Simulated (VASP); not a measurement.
Set up this calculation in VASP 6.6.1, as the native input.

```
Task                   : single point
Functional             : PBE
Potentials or basis    : VASP PAW PBE potentials, release 64 (B, P)
Cutoff                 : 520 eV
k mesh                 : 12 × 12 × 6
Occupations            : gaussian, width 0.05 eV
Spin                   : no spin polarisation
Dipole correction      : no
Further INCAR settings : ALGO = Normal; EDIFF = 1e-07; NBANDS = 16
```

The structure of BP lies in POSCAR:

```
BP
1.0
    3.1997587598      0.0000000000      0.0000000000
   -1.5998793799      2.7710723720      0.0000000000
    0.0000000000      0.0000000000      5.3055677954
B P
2 2
Direct
    0.7019772343      0.4039544686      0.5003782292
    0.2980227657      0.5960455314      0.0003782292
    0.6291360698      0.2582721397      0.8746217708
    0.3708639302      0.7417278603      0.3746217708
```

Measurements of this composition are mostly on another form, of space group No. 216.

The cell isn't the ideal one: mode 4 frozen in at +0.000 Å and mode 5 at +0.208 Å (largest displacements).

The input as run:

INCAR

```
SYSTEM = BP
ALGO = Normal ; EDIFF = 1E-7
ENCUT = 520 ; GGA = PE
ISIF = 2 ; ISMEAR = 0
LASPH = .TRUE. ; LCHARG = .FALSE.
LREAL = .FALSE. ; LWAVE = .FALSE.
NBANDS = 16 ; NELM = 100
PREC = Accurate ; SIGMA = 0.05
```

KPOINTS

```
k-points
0
G
  12 12 6
  0 0 0
```

Potentials or basis: VASP PAW PBE potentials, release 64 (B, P).

Launch:

```console
$ cat potpaw_PBE.64/B/POTCAR potpaw_PBE.64/P/POTCAR > POTCAR
$ mpirun -np 1 vasp_std > vasp.out
```

Results of the run:

```yaml
Pressure: -1.2 GPa
Largest_force: 1.195 eV/Å
Band_gap_on_the_k_mesh: 0.86 eV, indirect (least direct gap 2.75 eV)
```

Caveat: forces of over 1 eV/Å show positions far from the minimum, so gaps and moduli don't describe the material at rest.

Run time: 62 s on 1 thread of AMD EPYC 9R45 96-Core Processor (Zen 5), on a shared host, peak memory 0.2 GiB.
